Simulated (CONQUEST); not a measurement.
Runs of CONQUEST 1.3 on CsI. Symmetry: Fm-3m, No. 225, cubic system. The conventional cell has a = 7.810 Å, b = 7.810 Å, c = 7.810 Å, α = 90.00°, β = 90.00°, γ = 90.00°. Cs (site symmetry m-3m) has 6 I at 3.91 Å as nearest neighbours. I (site symmetry m-3m) is surrounded by 6 Cs at 3.91 Å. The cell comes from a database or a generator and needn't be the stable form of this composition.

| task | level | potentials or basis | spin | fixed moment (μB) | cell | k mesh | smearing | solver | SCF tolerance | optimiser | max steps of the ions | other keys | gap on the mesh (eV) | pressure (GPa) |
| --- | --- | --- | --- | --- | --- | --- | --- | --- | --- | --- | --- | --- | --- | --- |
| single point | BP86 | PseudoDojo NC PBE, SZ, linear scaling with L range 14 bohr, grid cutoff 80 Ha | off | - | as given | - | none (density matrix without k points) | linear scaling | 1e-05 | - | - | - | - | (a) |
| density of states | PBEint | PseudoDojo NC PBEsol, DZP, grid cutoff 100 Ha | off | - | as given | 3 × 3 × 3 | fermi-dirac 0.05 eV | diagonalisation | 1e-06 | - | - | - | 3.97 | - |
| relaxation of the atoms | PW91 | PseudoDojo NC PBE, DZ, grid cutoff 80 Ha | collinear, ferromagnetic start | 1 | atoms relaxed from: atoms moved at random, drawn with an rms of 0.02 Å | 5 × 5 × 4, shifted | methfessel-paxton of order 2 0.2 eV | diagonalisation | 1e-06 | cg | 30 | Diag.GammaCentred = F; SC.LateStageReset = 10 | - | 1.2 |
| density of states | PBEsol | PseudoDojo NC PBEsol, DZ, grid cutoff 100 Ha | off | - | as given | 3 × 3 × 3 | fermi-dirac 0.027 eV | diagonalisation | 1e-06 | - | - | - | 3.63 | - |

Question: Fill in the values left out.

Answer: (a) 1.0.

Caveats: the basis of atomic orbitals isn't converged, which shifts pressures, moduli and gaps; the potentials were made for another functional, which shifts forces and pressure (some runs); the atomic basis is small (some runs); spin-orbit coupling is left out, which moves the levels of the heavy elements (some runs); an odd mesh through Γ misses points on the zone boundary, where band edges often lie (some runs); the density matrix is cut off at a finite range, which raises the energy and shifts forces and pressure (some runs); the run breaks the cell's symmetry a little (some runs).

A k mesh can miss the band edges, and the runs leave out spin-orbit coupling on Cs, I.

Timing: 4 timed runs behind this needed 11 to 57 s of wall time each, on one thread of Intel Xeon Platinum 8488C (Sapphire Rapids). Of these: PW91 relaxation, 27 s; BP86 single point, 57 s. Launch command of the longest: `Conquest`. This isn't a like-for-like benchmark. The hosts were shared with other jobs, which can slow a run.
